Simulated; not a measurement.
# LaGeAu (database structure): how the settings move a relaxation

Question: which choices in the input matter for LaGeAu (database structure)?

Program: an electronic-structure code. Level of theory: reference: DFT PBE, plane waves, PAW, scalar-relativistic, no spin polarisation. These are calculated values, not measurements.

## 1. Starting point

It takes space group P6_3mc (No. 186, hexagonal). Conventional cell: a = 4.468 Å, b = 4.468 Å, c = 8.171 Å, α = 90.00°, β = 90.00°, γ = 120.00°. La (site symmetry 3m) has 6 Ge at 3.20 to 3.38 Å and 6 Au at 3.24 to 3.34 Å as nearest neighbours. Around Au (site symmetry 3m) lie 3 Ge at 2.59 Å. Ge (site symmetry 3m) has 3 Au at 2.59 Å as nearest neighbours.

Coordinates:

```
La Au Ge
1.0
     4.46785    0.00000    0.00000
    -2.23393    3.86928    0.00000
     0.00000    0.00000    8.17121
La Au Ge
2 2 2
Direct
  0.00000 0.00000 0.00960
  0.00000 0.00000 0.50960
  0.33330 0.66670 0.25000
  0.66660 0.33330 0.75000
  0.33330 0.66670 0.77730
  0.66660 0.33330 0.27730
```

## 2. The reference run

input.yaml

```yaml
crystal:
  lattice:
    - [4.467855, 0.0, 0.0]
    - [-2.233928, 3.869281, 0.0]
    - [0.0, 0.0, 8.171209]
  atoms:
    - { symbol: La, position: [0.0, 0.0, 0.0096] }
    - { symbol: La, position: [0.0, 0.0, 0.5096] }
    - { symbol: Au, position: [0.3333, 0.6667, 0.25] }
    - { symbol: Au, position: [0.6666, 0.3333, 0.75] }
    - { symbol: Ge, position: [0.3333, 0.6667, 0.7773] }
    - { symbol: Ge, position: [0.6666, 0.3333, 0.2773] }
  symmetry: { tolerance: 0.0003 }
kpoints:
  mp_grid: { grid: [5, 5, 3], shift: [0, 0, 0] }
magnetization:
  spin_polarized: false
scf:
  occupations: { method: fermi_dirac }
hamiltonian:
  pseudopotentials: { kind: paw }
  xc: pbe
basis:
  ecutwfc: 420
output:
  forces: true
  stress: true
  eigenvalues: true
relax:
  max_steps: 40
  cell: {}
```

The run is started by

```console
dft run input.yaml --threads 1 --pin off --max-ram 2560MiB --backend cpu --events-out ev --progress --plain --runs-dir out
```

## 3. Changing settings: hubbard.sites [{species: La, l: f, u_eff: 5.0}], hubbard.double_counting amf

Edit input.yaml of step 2 so:

```diff
@@ -22,2 +22,3 @@
   xc: pbe
+  hubbard: { sites: [{ species: La, l: f, u_eff: 5.0 }], double_counting: amf }
 basis:
```

## 4. Variant: n_extra_bands 2

Edit input.yaml of step 2 so:

```diff
@@ -19,2 +19,3 @@
   occupations: { method: fermi_dirac }
+  n_extra_bands: 2
 hamiltonian:
@@ -28,2 +29,6 @@
   eigenvalues: true
+  write_density: true
+  write_potential: true
+  elf: true
+  volumetric_format: npy
 relax:
```

## 5. Changed: occupations.method gaussian, occupations.width 0.3, preconditioner kerker

Edit input.yaml of step 2 so:

```diff
@@ -18,3 +18,4 @@
 scf:
-  occupations: { method: fermi_dirac }
+  occupations: { method: gaussian, width: 0.3 }
+  mixing: { preconditioner: kerker }
 hamiltonian:
```

## 6. The same system, input altered

Edit input.yaml of step 2 so:

```diff
@@ -16,5 +16,7 @@
 magnetization:
-  spin_polarized: false
+  spin_polarized: true
+  initial_magnetization: 15
 scf:
   occupations: { method: fermi_dirac }
+  max_iter: 50
 hamiltonian:
```

(Steps that only read results are left out.)

What does the calculation give? Wanted: for each run, ending; energy change; pressure; gap; force.

**Answer**, as computed:

| run | ending | energy change | pressure (GPa) | gap (eV) | force (eV/Å) | cycles | time |
| --- | --- | --- | --- | --- | --- | --- | --- |
| reference | converged | 0 | 0.0 | 0.00 | 0.00 | 43 | 73 s |
| 1: hubbard.sites [{species: La, l: f, u_eff: 5.0}], hubbard.double_counting amf | converged | -0.3 meV/atom (U changed: no physical gain or loss) | 0.0 | 0.00 | 0.00 | 47 | 1.8 min |
| 2: n_extra_bands 2 | converged | 0.0 meV/atom | 0.0 | 0.00 | 0.00 | 42 | 70 s |
| 3: occupations.method gaussian, occupations.width 0.3, preconditioner kerker | converged | -0.4 meV/atom (σ→0) | 0.0 | 0.00 | 0.00 | - | 77 s |
| 4: spin_polarized true, initial_magnetization 15 | converged | 0.0 meV/atom | 0.0 | 0.00 | 0.00 | 58 | 3.3 min |

Times don't compare one to one where runs were asked for different outputs or read a saved state (see the inputs); cycles may leave out searches for a lower state.

**Reading.** A changed U is a change of model: its shifts are not errors of convergence.

The reference is no final answer either: its mesh is coarse for a cell with so small a gap or none.

Run times: 5 timed runs behind this (inputs of 6 atoms) needed 70 s to 3.3 min of wall time each (median 77 s), on one thread of Intel Xeon Platinum 8259CL (Skylake/Cascade Lake). The hosts were shared, and the program was a development build.
